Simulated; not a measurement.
Crystal: CuO.

```xyz
4
Lattice="1.9910 -2.1536 0.0000 1.9910 2.1536 0.0000 0.0000 0.0000 5.1559" Properties=species:S:1:pos:R:3 pbc="T T T"
Cu    0.9955   -1.0768    0.0000
Cu    0.9955    1.0768    2.5780
O     1.9910    0.0000    1.2890
O     1.9910    0.0000    3.8669
```

Measurements of this composition are mostly on another form, of space group No. 15.

Base run:

| Quantity | Value |
| --- | --- |
| Program | unnamed code |
| Functional | PBE |
| Potentials or basis | built-in PAW |
| Cutoff | 350 eV |
| Density cutoff | 1400 eV |
| k mesh | 9 × 9 × 5 |
| Occupations | fermi-dirac, width 0.05 eV |
| Spin | no spin polarisation |

Its results: band gap on the k mesh none (metal or under the smearing width); pressure 1.2 GPa.

Problem. The run is repeated on the same cell with these changes: cutoff from 350 eV to 420 eV (not typed: the program's choice for these potentials); k mesh from 9 × 9 × 5 to 3 × 3 × 2. What comes out?

Solution. Band gap on the k mesh none (metal or under the smearing width); pressure 0.4 GPa.

Caveats: some runs use coarse meshes; the run has no spin polarisation; semilocal functionals often make such compounds metallic where correlation or magnetic order opens a gap, which also shifts bond lengths; the pressure holds a Pulay correction of +7.2 GPa for the finite cutoff (some runs); the cutoff lies under the one recommended for these potentials (some runs).

Time and hardware: of two timed runs behind this (PBE single point; inputs of 4 atoms), the shorter took 0.71 s of wall time and the longer 3 s, on 2 threads of Arm Neoverse V1. Launch command: `dft run input.yaml --threads 2 --pin off --max-ram 5632MiB --backend cpu --events-out ev --progress --plain --runs-dir out`. The hosts were shared, and the program was a development build.
